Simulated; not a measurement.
Run this with the program's Python interface and show what comes out.

Script `slab.py`:
```python
import warnings

import dft as az
from ase import Atoms
from ase.build import surface
import numpy as np


def main() -> None:
    warnings.simplefilter("ignore", az.DeckWarning)

    atoms = Atoms(
        ["Ga", "Ga", "Pt"],
        scaled_positions=[
            [0.25, 0.25, 0.25],
            [0.75, 0.75, 0.75],
            [0.0, 0.0, 0.0],
        ],
        cell=[
            [0.0, 2.9555, 2.9555],
            [2.9555, 0.0, 2.9555],
            [2.9555, 2.9555, 0.0],
        ],
        pbc=True,
    )
    slab = surface(atoms, (1, 1, 1), 3, vacuum=8.0)
    slab.pbc = True

    print(slab.get_chemical_formula(), "area {:.3f} A^2, cell height {:.2f} A".format(np.linalg.norm(np.cross(slab.cell[0], slab.cell[1])), slab.cell[2, 2]))


    def settings(structure):
        return (
            az.Crystal.from_ase(structure).calculation()
            .functional(az.Functional.PBESOL)
            .occupations("fermi_dirac")
        )


    calc = (
        settings(slab)
        .kpoints(5, 5, 1)
        .electric_field(axis=3, dipole_correction=True)
        .potential()
        .forces()
    )
    res = calc.run(threads=1, backend="cpu")
    summary = res.report

    print(f"slab free energy {summary['free_energy_ev']:.4f} eV, Fermi level {summary['fermi_energy_ev']:.3f} eV")
    face = summary["work_function"]
    print("work function (eV), upper and lower face:", *(round(face[k], 3) for k in ("phi_plus_ev", "phi_minus_ev") if face.get(k) is not None))
    print(f"dipole {face['dipole_moment_e_ang']:+.4f} e A")

    bulk = settings(atoms).kpoints(7, 7, 7).run(threads=1, backend="cpu").report
    excess = summary["free_energy_ev"] - bulk["free_energy_ev"] * len(slab) / len(atoms)
    area = np.linalg.norm(np.cross(slab.cell[0], slab.cell[1]))
    print(f"mean surface energy {excess / (2 * area) * 16.02177:.3f} J/m^2 ({1000 * excess / (2 * area):.1f} meV/A^2)")

    v = res.potential()
    profile = (v.v_es_ev + (0 if v.v_field_ev is None else v.v_field_ev)).mean(axis=(0, 1))
    height = res.lattice.cell_ang[2][2]
    print("z (A)   planar potential less the Fermi level (eV)")
    for i in range(0, len(profile), max(len(profile) // 24, 1)):
        print(f"{i * height / len(profile):6.2f} {profile[i] - summary['fermi_energy_ev']:9.3f}")


if __name__ == "__main__":
    main()
```

```console
$ python slab.py
Ga6Pt3 area 15.129 A^2, cell height 25.38 A
RunWarning: The input density's exchange-correlation potential varies sharply where the density is thin. Do not read a vacuum level from v_tot or v_xc, or from such a field of the output density. On a cell that repeats whose density bears no net charge and no dipole along the vacuum's axis use v_es (v_loc + v_h of the components); under efield.dipole_correction with no amplitude use v_es + v_field, which holds any external_charges[].barrier, or the levels of the report's work_function block, [...]
slab free energy -59612.4558 eV, Fermi level 2.822 eV
work function (eV), upper and lower face: 4.46 4.728
dipole +0.0224 e A
mean surface energy 1.832 J/m^2 (114.3 meV/A^2)
z (A)   planar potential less the Fermi level (eV)
  0.00     4.594
  0.99     4.697
  1.97     4.726
  2.96     4.726
  3.95     4.725
  4.94     4.718
  5.92     4.619
  6.91     3.080
  7.90    -9.392
  8.88    -4.414
  9.87    -1.287
 10.86    -9.433
 11.85   -10.968
 12.83    -1.905
 13.82    -4.089
 14.81   -13.120
 15.80    -4.250
 16.78    -1.511
 17.77    -1.492
 18.76     3.733
 19.74     4.404
 20.73     4.457
 21.72     4.461
 22.71     4.461
 23.69     4.461
 24.68     4.520
```
(Warnings from the package without file and line, shortened.)

Reading the output:
- Total energies depend on the potentials; only differences at equal settings carry meaning. A total without «per atom» is that of the whole cell that was run.
- No spin polarisation was allowed.
- The mesh is modest for a metal, so energies can be off by several to tens of meV an atom and pressures by half a GPa or more; differences at equal mesh fare better.
- An absolute Fermi energy rests on an arbitrary zero of the periodic potential and has no direct meaning.
- Spin-orbit coupling, which matters for elements this heavy, is left out.
- The structure is a deposited one; some such entries were measured under pressure or heat, so a shift against it needn't be the functional's error alone.
- The slab is thin and cut from the structure as given; a cut can leave two unlike or polar faces, and the surface energy is then their mean. Miller indices refer to the vectors of the cell as typed, and the lattice isn't relaxed for this functional, so relaxation and surface energy can hold strain.
- The script silences the warnings on its input, which a real study should read.
- It ran for 25 s on 1 thread of Arm Neoverse V1, with other jobs on the host, peak memory 0.71 GiB.
